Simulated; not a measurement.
HgSe:

```xyz
2
Lattice="0.0000 2.9046 2.9046 2.9046 0.0000 2.9046 2.9046 2.9046 0.0000" Properties=species:S:1:pos:R:3 pbc="T T T"
Hg    0.0000    0.0000    0.0000
Se    2.9046    2.9046    2.9046
```

Measurements of this composition are mostly on another form, of space group No. 216.

* Program: an electronic-structure code
* Task: relaxation of cell and atoms
* Functional: HSE03
* Potentials or basis: built-in PAW
* Cutoff: 420 eV (not typed: the program's choice for these potentials)
* k mesh: 4 × 4 × 4
* Occupations: fermi-dirac, width 0.05 eV
* Spin: no spin polarisation

At the start: volume 24.51 Å³/atom.

How do energy, volume and symmetry change on relaxing?

It ends after 5 steps and the volume is 23.86 Å³/atom (-2.6 %); space group Fm-3m (No. 225, to 0.05 Å).

The path:
```
step  energy change (eV)  largest force (eV/Å)  volume (Å³)
   1              0.0000                0.0000        49.01
   2             -0.0046                0.0000        46.92
   3             -0.0071                0.0000        47.77
   4             -0.0071                0.0000        47.73
   5             -0.0066                0.0000        47.73
```

Final structure:
```
Hg Se
1.0
     0.00000    2.87907    2.87907
     2.87907    0.00000    2.87907
     2.87907    2.87907    0.00000
Hg Se
1 1
Direct
  0.00000 0.00000 0.00000
  0.50000 0.50000 0.50000
```

Caveat: the k mesh is coarse (spacing up to 0.47 Å⁻¹), so the values aren't converged, least of all with exact exchange; the plane-wave basis is chosen anew once the cell has moved, so the energies of steps on either side of that aren't comparable; the PAW data sets come from PBE, with cores solved anew for the run's functional, which leaves a small shift of forces and pressure.

Time and hardware: the HSE03 cell relaxation behind this (2 atoms in its input) took 45 s (wall time) on one NVIDIA H100 GPU, with 2 threads of AMD EPYC 7R13 (Zen 3). The host was shared with other jobs. The program was a development build.
